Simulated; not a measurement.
## Straining AlGaN2

Level of theory: DFT PBEsol, scalar-relativistic, plane waves, PAW. (420 eV cutoff, 12×12×6 k-mesh, Gaussian smearing of 0.02 eV, no spin polarisation)

Starting point, cell and atoms relaxed:

```yaml
crystal:
  lattice:
    - [3.14668, 0.00000, 0.00000]
    - [-1.57334, 2.72510, 0.00000]
    - [0.00000, 0.00000, 5.09637]
  atoms:
    - { symbol: Al, position: [0.00000, 0.00000, 0.99953] }
    - { symbol: Ga, position: [0.66667, 0.33333, 0.49720] }
    - { symbol: N, position: [0.66667, 0.33333, 0.11256] }
    - { symbol: N, position: [0.00000, 0.00000, 0.62711] }
```

Deformation: biaxial strain in the a-b plane, with the length and tilt of c and the atoms relaxed, all within the symmetry that the strain leaves. Energies are extrapolated to zero smearing. Gaps are Kohn–Sham gaps over the whole zone.

**Question.** Give the structure at -2.0 %.

**Answer.**
```yaml
crystal:
  lattice:
    - [3.08374, 0.00000, 0.00000]
    - [-1.54187, 2.67060, 0.00000]
    - [0.00000, 0.00000, 5.14859]
  atoms:
    - { symbol: Al, position: [0.00000, 0.00000, 0.99710] }
    - { symbol: Ga, position: [0.66667, 0.33333, 0.49425] }
    - { symbol: N, position: [0.66667, 0.33333, 0.11515] }
    - { symbol: N, position: [0.00000, 0.00000, 0.62990] }
```
Space group P3m1 (156), 12.6 meV/atom over the relaxed crystal.

Timing: 14 of the runs behind this (inputs of 4 atoms) needed 6.4 to 68 s of wall time each (median 11 s), on one thread of Arm Neoverse V2 or Intel Xeon Platinum 8488C (Sapphire Rapids). For example: PBEsol single point, 6.4 s; PBEsol cell relaxation (6 runs), 54 to 68 s each. The times give a sense of scale, and aren't a controlled comparison. The hosts were shared with other jobs. The program was a development build.
